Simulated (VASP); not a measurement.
# Settings for Mg₃Sb₂: relaxation of the cell

Mg₃Sb₂, P-3m1 (no. 164), 5 atoms in the cell. PBE; PAW potentials Sb, Mg (PBE set). VASP 6.6.1. The cell is changed on purpose: volume scaled by 0.95.

Wanted: cell volume within 1 %; lattice lengths within 0.4 %; shortest distances from each atom, periodic images included within 0.02 Å.

What the run is for: cell.

Caution: the series after EDIFF ran at its loose choice, so their scatter is partly unfinished convergence.

The series start from Plane-wave cutoff (eV): 300; k-point mesh: 5 × 5 × 3; Relaxation passes: 2; Ionic threshold (EDIFFG): -0.005; Electronic threshold (eV): 1e-6; Precision mode (PREC): Accurate; Relaxation algorithm: IBRION=2 POTIM=0.5. Each series keeps the choices made before it, and each single choice may use up half of a tolerance. Times cover all steps of a run.

## Plane-wave cutoff (eV)

| Plane-wave cutoff (eV) | Cell volume (Å³) | Lattice lengths, largest deviation against the largest value | Shortest distances from each atom, periodic images included, largest deviation (Å) |
|---|---|---|---|
| 200 | 133 | 0.019 % | 0.001 |
| 230 | 133.1 | 0.018 % | 0.001 |
| 260 | 133.1 | 0.0096 % | 0.000 |
| 300 | 133.1 | 0.0041 % | 0.000 |
| 350 | 133.1 | 0.0047 % | 0.000 |
| 420 | 133.1 | 0.0015 % | 0.000 |
| 520 | 133.1 | 0.00055 % | 0.000 |
| 650 (reference) | 133.1 | 0 % | 0.000 |

Chosen: 200, the loosest value from which every tighter one stays within half of the tolerance.

## k-point mesh

| k-point mesh | Cell volume (Å³) | Lattice lengths, largest deviation against the largest value | Shortest distances from each atom, periodic images included, largest deviation (Å) | Time (s) |
|---|---|---|---|---|
| 3 × 3 × 2 | 133.7 | 1.5 % | 0.026 | 50 |
| 4 × 4 × 2 | 133.2 | 0.48 % | 0.006 | 42 |
| 5 × 5 × 3 | 133 | 0.11 % | 0.002 | 65 |
| 6 × 6 × 3 | 133 | 0.1 % | 0.002 | 59 |
| 7 × 7 × 4 (reference) | 133 | 0 % | 0.000 | 82 |

Chosen: 5 × 5 × 3.

## Relaxation passes

| Relaxation passes | Cell volume (Å³) | Lattice lengths, largest deviation against the largest value | Shortest distances from each atom, periodic images included, largest deviation (Å) | Time (s) |
|---|---|---|---|---|
| 1 | 133 | 0 % | 0.000 | 50 |
| 2 | 133 | 0 % | 0.000 | 65 |
| 3 (reference) | 133 | 0 % | 0.000 | 63 |

Chosen: 1.

## Ionic threshold (EDIFFG)

| Ionic threshold (EDIFFG) | Cell volume (Å³) | Lattice lengths, largest deviation against the largest value | Shortest distances from each atom, periodic images included, largest deviation (Å) | Time (s) |
|---|---|---|---|---|
| -0.05 | 132.9 | 0.42 % | 0.007 | 32 |
| -0.02 | 133.3 | 0.14 % | 0.004 | 40 |
| -0.01 | 133 | 0.037 % | 0.001 | 44 |
| -0.005 | 133 | 0.008 % | 0.001 | 50 |
| -0.002 (reference) | 133.1 | 0 % | 0.000 | 60 |

Chosen: -0.02.

## Electronic threshold (eV)

| Electronic threshold (eV) | Cell volume (Å³) | Lattice lengths, largest deviation against the largest value | Shortest distances from each atom, periodic images included, largest deviation (Å) | Time (s) |
|---|---|---|---|---|
| 0.0001 | 133.1 | 0.046 % | 0.002 | 28 |
| 1e-5 | 133.2 | 0.013 % | 0.001 | 36 |
| 1e-6 | 133.3 | 0.0025 % | 0.000 | 40 |
| 1e-7 (reference) | 133.3 | 0 % | 0.000 | 48 |

Chosen: 0.0001.

## Precision mode (PREC)

| Precision mode (PREC) | Cell volume (Å³) | Lattice lengths, largest deviation against the largest value | Shortest distances from each atom, periodic images included, largest deviation (Å) | Time (s) |
|---|---|---|---|---|
| Normal | 133.1 | 0.0014 % | 0.000 | 20 |
| Accurate (reference) | 133.1 | 0 % | 0.000 | 28 |

Chosen: Normal.

## Relaxation algorithm

| Relaxation algorithm | Cell volume (Å³) | Lattice lengths, largest deviation against the largest value | Shortest distances from each atom, periodic images included, largest deviation (Å) | Time (s) |
|---|---|---|---|---|
| IBRION=2 POTIM=0.5 | 133.1 | 0 % | 0.000 | 20 |
| IBRION=2 POTIM=0.2 | 133.1 | 0.13 % | 0.002 | 34 |
| IBRION=1 POTIM=0.5 | 133 | 0.19 % | 0.002 | 20 |
| IBRION=1 POTIM=0.2 | 133 | 0.1 % | 0.002 | 27 |

Chosen: IBRION=2 POTIM=0.5; no other choice that stays within half of the tolerance saves 30 % of the time.

## All choices together

| Input | Cell volume (Å³) | Lattice lengths, largest deviation against the largest value | Shortest distances from each atom, periodic images included, largest deviation (Å) | Time (s) |
|---|---|---|---|---|
| the program's defaults (naive) | 133.3 | 0.58 % | 0.006 | 8.9 |
| chosen settings | 133.1 | 0.039 % | 0.001 | 20 |
| reference settings throughout | 133.1 | 0 % | 0.000 | 471 |

The tolerance is met.

Values of the reference run: Lattice lengths: 4.598, 4.598, 7.269 Å.

## The input

INCAR.step1:
```
GGA = PE ; ISMEAR = 0
SIGMA = 0.03 ; LWAVE = False
LCHARG = False ; NSW = 80
PREC = Normal ; LASPH = True
LREAL = False ; ALGO = Normal
EDIFF = 1E-4 ; NELM = 120
GGA_COMPAT = False ; IBRION = 2
ISIF = 3 ; EDIFFG = -0.02
NELMIN = 4 ; ENCUT = 200
EFERMI = MIDGAP ; POTIM = 0.5
```

INCAR.step2, as INCAR.step1 but for:
```
- NSW = 80
- IBRION = 2
- ISIF = 3
- EDIFFG = -0.02
- NELMIN = 4
- POTIM = 0.5
+ ISIF = 2
```

KPOINTS:
```
Automatic mesh
0
Gamma
  5 5 3
  0 0 0
```

POSCAR.step1:
```
Mg3Sb2
1.0
    4.5043239772      0.0000000000      0.0000000000
   -2.2521619886      3.9008589911      0.0000000000
    0.0000000000      0.0000000000      7.1211966151
Sb Mg
2 3
Direct
    0.6666666667      0.3333333333      0.7650000000
    0.3333333333      0.6666666667      0.2350000000
    0.0000000000      0.0000000000      0.0000000000
    0.6666666667      0.3333333333      0.3700000000
    0.3333333333      0.6666666667      0.6300000000
```

Commands (each step's output is kept before the next begins):
```
cat potpaw_PBE.64/Sb/POTCAR potpaw_PBE.64/Mg/POTCAR > POTCAR
cp INCAR.step1 INCAR
cp POSCAR.step1 POSCAR
mpirun -np 1 vasp_std > vasp.out
cp CONTCAR POSCAR
cp INCAR.step2 INCAR
mpirun -np 1 vasp_std > vasp.out
```

The chosen input took VASP 6.6.1 20 s on 1 core (Intel Xeon Platinum 8375C @ 2.90GHz (Ice Lake)), a shared host.

## An input that fails: too few ionic steps

It ends without the result that was asked for.

Changes against the starting input:
```
(steps 1 and 2)
- NSW = 80
- NELM = 120
+ NSW = 2
+ NELM = 66
```
